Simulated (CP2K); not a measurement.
# Rh in CP2K: the effect of functional

The system is Rh.

```
CELL_PARAMETERS angstrom
2.68397 0.00000 0.00000
1.34198 2.32438 0.00000
1.34198 0.77479 2.19145
ATOMIC_POSITIONS crystal
Rh 0.00000 0.00000 0.00000
```

Alike in all runs:

- Program: CP2K 2026.2
- Task: band structure
- Potentials or basis: POTENTIAL_UZH Rh GTH-PBE-q17; TZVP-MOLOPT-PBE-GTH basis
- Density cutoff: 9184 eV
- k mesh: 12 × 12 × 12
- Occupations: fermi-dirac, width 0.05 eV
- Spin: no spin polarisation

```tsv
functional	pressure (GPa)
LDA	-7.0
PBEsol	-1.2
AM05	?
vdW-DF2	33.1
PW91	10.4
M06-L	5.3
```

Task: What does the run with functional AM05 give?

Result: Pressure -3.1 GPa.

Caveats: the potentials were made for another functional, which shifts forces and pressure; the basis of atomic orbitals isn't converged, which shifts pressures, moduli and gaps; the pressure on the cell as given is tens of GPa (some runs).

Runs at the PBE level aren't shown here.

Run times: 6 timed runs behind this needed 2.3 to 4.9 min of wall time each (median 2.3 min), on one thread of Arm Neoverse V2. Among them: PW91 band structure, 2.3 min; M06-L band structure, 4.9 min. This isn't a like-for-like benchmark. The hosts were shared with other jobs, which can slow a run.
